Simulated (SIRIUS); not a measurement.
SmS under changes of volume

One of the cells (24.904 Å³/atom); the others are scaled copies at fixed shape and fractional positions:

```
Sm S
1.0
     0.00000    2.92027    2.92027
     2.92027    0.00000    2.92027
     2.92027    2.92027    0.00000
Sm S
1 1
Direct
  0.50000 0.50000 0.50000
  0.00000 0.00000 0.00000
```

* Program: SIRIUS 7.12.0
* Functional: PBEsol
* Potentials or basis: all-electron FP-LAPW
* Cutoff: 168 eV
* Basis: apw+lo standard
* k mesh: 8 × 8 × 8
* Occupations: fermi-dirac, width 0.05 eV
* Spin: collinear spin, ferromagnetic start
* Starting moments: [5.0, 0.0] μB

```tsv
volume (Å³/atom)	energy over the lowest point (meV/atom)	moment (μB per cell)
23.887	0.00	5.94
24.396	?	?
24.904	20.33	5.96
25.920	52.83	5.98
26.937	94.34	5.99
```

What does the run at 24.396 Å³/atom give?

Energy over the lowest point 8.60 meV/atom; moment 5.96 μB per cell.

Worked out: A Birch-Murnaghan fit of order 2 (a polynomial in V^(-2/3)) to the other rows has no minimum within the range. It gives 8.58 meV/atom at 24.396 Å³/atom, against the run's 8.60. A straight line through the other rows of the moment, of slope 0.0167 μB per Å³/atom, gives 5.95 μB, against the run's 5.96.

Energies are extrapolated to zero smearing.

Caveats: the magnetic or orbital state may not be the lowest; without U or exact exchange the f levels are misplaced, which can close gaps and shift moments and volumes.

Cost: 5 timed runs behind this (PBEsol equation of state; inputs of 2 atoms) took 3.7 to 4.7 min of wall time each (median 4 min), on one thread of Intel Xeon 6975P-C (Granite Rapids). The hosts were shared with other jobs, which can slow a run.
